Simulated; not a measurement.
A relaxation computed with an electronic-structure code, from input to last step.

```yaml
crystal:
  lattice:
    - [3.4073536502, -2.1629681085, 0.0335001708]
    - [3.4073536502, 2.1629681085, 0.0335001708]
    - [-2.1298504914, 0.0, 7.112906907]
  atoms:
    - { symbol: Sr, position: [0.8265112794, 0.1734887206, 0.25] }
    - { symbol: Sr, position: [0.1734887206, 0.8265112794, 0.75] }
    - { symbol: C, position: [0.1410192935, 0.4272246581, 0.0549506951] }
    - { symbol: C, position: [0.5727753419, 0.8589807065, 0.4450493049] }
    - { symbol: C, position: [0.8589807065, 0.5727753419, 0.9450493049] }
    - { symbol: C, position: [0.4272246581, 0.1410192935, 0.5549506951] }
basis:
  ecutwfc: 500
kpoints:
  mp_grid: { grid: [6, 6, 4] }
hamiltonian:
  xc: r2scan
scf:
  occupations: { method: gaussian, width: 0.02 }
output:
  forces: true
  stress: true
  eigenvalues: true
relax:
  adjacent_minimum: "off"
  f_tol: 0.01
  max_steps: 30
  cell: { stress_tol: 0.1, fix: [volume] }
```

```bash
dft run input.yaml --threads 1 --pin off --max-ram 2560MiB --backend cpu --events-out ev --progress --plain --runs-dir out
```

The calculation used DFT r2SCAN, scalar-relativistic, plane waves, PAW.

The volume is held at 0.91 times that of the relaxed cell.

Of 9 frames 8 are shown, positions in Å and forces in eV/Å; the SCF threshold varies from step to step. Steps run on the plane waves of an earlier cell, with a Pulay correction in the pressure. The basis is chosen afresh for the last frame, the zero of the energies, and at times for earlier ones too; energy and pressure step there, also at an unchanged geometry.

```xyz
6
Lattice="3.4074 -2.1630 0.0335 3.4074 2.1630 0.0335 -2.1298 0.0000 7.1129" Properties=species:S:1:pos:R:3:forces:R:3 pbc="T T T" step=1 free_energy_over_end_meV_per_atom=2.36 pressure_GPa=6.69
Sr    2.8749   -1.4125    1.8117    0.0000   -0.0583    0.0000
Sr    1.8100    1.4125    5.3682    0.0000    0.0583    0.0000
C     1.8192    0.6191    0.4099    0.2031   -0.7288    0.6098
C     3.9306    0.6191    3.2136   -0.2031   -0.7288   -0.6098
C     2.8657   -0.6191    6.7700   -0.2031    0.7288   -0.6098
C     0.7542   -0.6191    3.9663    0.2031    0.7288    0.6098
6
Lattice="3.3986 -2.1662 0.0428 3.3986 2.1662 0.0428 -2.1050 0.0000 7.1150" Properties=species:S:1:pos:R:3:forces:R:3 pbc="T T T" step=2 free_energy_over_end_meV_per_atom=0.79 pressure_GPa=5.32
Sr    2.8724   -1.4558    1.8215    0.0000    0.1378    0.0000
Sr    1.8198    1.4558    5.3791    0.0000   -0.1378    0.0000
C     1.8313    0.6099    0.4052    0.0296   -0.0755    0.0869
C     3.9134    0.6099    3.2379   -0.0296   -0.0755   -0.0869
C     2.8609   -0.6099    6.7954   -0.0296    0.0755   -0.0869
C     0.7788   -0.6099    3.9627    0.0296    0.0755    0.0869
6
Lattice="3.4020 -2.1658 0.0400 3.4020 2.1658 0.0400 -2.1129 0.0000 7.1111" Properties=species:S:1:pos:R:3:forces:R:3 pbc="T T T" step=3 free_energy_over_end_meV_per_atom=0.18 pressure_GPa=5.39
Sr    2.8737   -1.4279    1.8178    0.0000    0.0002    0.0000
Sr    1.8173    1.4279    5.3733    0.0000   -0.0002    0.0000
C     1.8300    0.6182    0.4161   -0.0045    0.0222   -0.0509
C     3.9175    0.6182    3.2194    0.0045    0.0222    0.0509
C     2.8610   -0.6182    6.7750    0.0045   -0.0222    0.0509
C     0.7736   -0.6182    3.9716   -0.0045   -0.0222   -0.0509
6
Lattice="3.4042 -2.1599 0.0469 3.4042 2.1599 0.0469 -2.0999 0.0000 7.1217" Properties=species:S:1:pos:R:3:forces:R:3 pbc="T T T" step=4 free_energy_over_end_meV_per_atom=0.11 pressure_GPa=5.42
Sr    2.8792   -1.4247    1.8274    0.0000   -0.0135    0.0000
Sr    1.8293    1.4247    5.3882    0.0000    0.0135    0.0000
C     1.8320    0.6109    0.4138    0.0133    0.0187    0.0048
C     3.9265    0.6109    3.2409   -0.0133    0.0187   -0.0048
C     2.8765   -0.6109    6.8018   -0.0133   -0.0187   -0.0048
C     0.7820   -0.6109    3.9746    0.0133   -0.0187    0.0048
6
Lattice="3.4046 -2.1616 0.0484 3.4046 2.1616 0.0484 -2.0971 0.0000 7.1144" Properties=species:S:1:pos:R:3:forces:R:3 pbc="T T T" step=5 free_energy_over_end_meV_per_atom=0.06 pressure_GPa=5.37
Sr    2.8804   -1.4277    1.8270    0.0000    0.0028    0.0000
Sr    1.8318    1.4277    5.3842    0.0000   -0.0028    0.0000
C     1.8361    0.6133    0.4151    0.0042    0.0140   -0.0067
C     3.9247    0.6133    3.2388   -0.0042    0.0140    0.0067
C     2.8761   -0.6133    6.7960   -0.0042   -0.0140    0.0067
C     0.7875   -0.6133    3.9723    0.0042   -0.0140   -0.0067
6
Lattice="3.4072 -2.1607 0.0517 3.4072 2.1607 0.0517 -2.0918 0.0000 7.1098" Properties=species:S:1:pos:R:3:forces:R:3 pbc="T T T" step=6 free_energy_over_end_meV_per_atom=0.04 pressure_GPa=5.36
Sr    2.8843   -1.4271    1.8292    0.0000    0.0037    0.0000
Sr    1.8384    1.4271    5.3841    0.0000   -0.0037    0.0000
C     1.8410    0.6140    0.4170   -0.0005    0.0111   -0.0088
C     3.9276    0.6140    3.2413    0.0005    0.0111    0.0088
C     2.8817   -0.6140    6.7962    0.0005   -0.0111    0.0088
C     0.7951   -0.6140    3.9719   -0.0005   -0.0111   -0.0088
6
Lattice="3.4085 -2.1556 0.0559 3.4085 2.1556 0.0559 -2.0840 0.0000 7.1217" Properties=species:S:1:pos:R:3:forces:R:3 pbc="T T T" step=7 free_energy_over_end_meV_per_atom=0.02 pressure_GPa=5.39
Sr    2.8875   -1.4251    1.8363    0.0000    0.0028    0.0000
Sr    1.8455    1.4251    5.3971    0.0000   -0.0028    0.0000
C     1.8434    0.6143    0.4215    0.0084   -0.0160    0.0141
C     3.9316    0.6143    3.2511   -0.0084   -0.0160   -0.0141
C     2.8896   -0.6143    6.8119   -0.0084    0.0160   -0.0141
C     0.8014   -0.6143    3.9823    0.0084    0.0160    0.0141
6
Lattice="3.4146 -2.1502 0.0614 3.4146 2.1502 0.0614 -2.0762 0.0000 7.1237" Properties=species:S:1:pos:R:3:forces:R:3 pbc="T T T" step=9 free_energy_over_end_meV_per_atom=0.00 pressure_GPa=5.35
Sr    2.8955   -1.4225    1.8423    0.0000    0.0001    0.0000
Sr    1.8574    1.4225    5.4042    0.0000   -0.0001    0.0000
C     1.8506    0.6141    0.4260    0.0002    0.0005   -0.0003
C     3.9405    0.6141    3.2587   -0.0002    0.0005    0.0003
C     2.9024   -0.6141    6.8205   -0.0002   -0.0005    0.0003
C     0.8125   -0.6141    3.9878    0.0002   -0.0005   -0.0003
```

The run took 2.7 min on 1 thread of Arm Neoverse V1 (shared host), peak memory 0.62 GiB.